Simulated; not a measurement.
Input of a run:

Contents of input.yaml:

```yaml
crystal:
  lattice:
    - [3.30558441, 0.0, 0.0]
    - [0.0, 3.30558441, 0.0]
    - [0.0, 0.0, 3.30558441]
  atoms:
    - { symbol: Hf, position: [0.0, 0.0, 0.0] }
    - { symbol: Pd, position: [0.5, 0.5, 0.5] }
hamiltonian:
  xc: lda
  pseudopotentials: { kind: paw_fr }
magnetization:
  noncollinear: true
  spin_orbit: true
kpoints:
  mp_grid: { grid: [6, 6, 6] }
  band_path:
    path:
      - [[0.0, 0.0, 0.0], [0.0, 0.5, 0.0], [0.5, 0.5, 0.0], [0.0, 0.0, 0.0], [0.5, 0.5, 0.5], [0.0, 0.5, 0.0]]
      - [[0.5, 0.5, 0.0], [0.5, 0.5, 0.5]]
    npoints: 14
scf:
  occupations: { method: fermi_dirac, width: 0.05 }
  n_extra_bands: 6
output:
  forces: true
  stress: true
  eigenvalues: true
  fatbands: false
```

Potentials or basis: built-in PAW.

Launch:

```sh
$ dft run input.yaml --threads 2 --pin off --max-ram 5632MiB --backend cpu --events-out ev --progress --plain --runs-dir out
```

Q: What does it give for the pressure?

A: -7.8 GPa.

Q: Predict the band gap on the k mesh.

A: None (metal or under the smearing width).

Levels at the corners of the path, in eV from the Fermi level:
| point | band 41 | band 42 | band 43 | band 44 | band 45 | band 46 | band 47 | band 48 |
| --- | --- | --- | --- | --- | --- | --- | --- | --- |
| Γ | -3.12 | -3.12 | 0.73 | 0.73 | 0.73 | 0.73 | 4.31 | 4.31 |
| X | -2.89 | -2.89 | -1.01 | -1.01 | -0.96 | -0.96 | 0.90 | 0.90 |
| M | -1.18 | -1.18 | 0.18 | 0.18 | 0.74 | 0.74 | 1.31 | 1.31 |
| Γ | -3.12 | -3.12 | 0.73 | 0.73 | 0.73 | 0.73 | 4.31 | 4.31 |
| R | -2.21 | -2.21 | -2.14 | -2.14 | -2.14 | -2.14 | 4.68 | 4.68 |
| X | -2.89 | -2.89 | -1.01 | -1.01 | -0.96 | -0.96 | 0.90 | 0.90 |
| M | -1.18 | -1.18 | 0.18 | 0.18 | 0.74 | 0.74 | 1.31 | 1.31 |
| R | -2.21 | -2.21 | -2.14 | -2.14 | -2.14 | -2.14 | 4.68 | 4.68 |

Caveat: the PAW data sets come from PBE, with cores solved anew for the run's functional, which leaves a small shift of forces and pressure.

The LDA band structure with spin-orbit coupling behind this (2 atoms in its input) took 4.8 s (wall time) on 2 threads of AMD EPYC 9R45 (Zen 5), with a peak memory of 0.53 GiB. The host was shared, and the program was a development build.
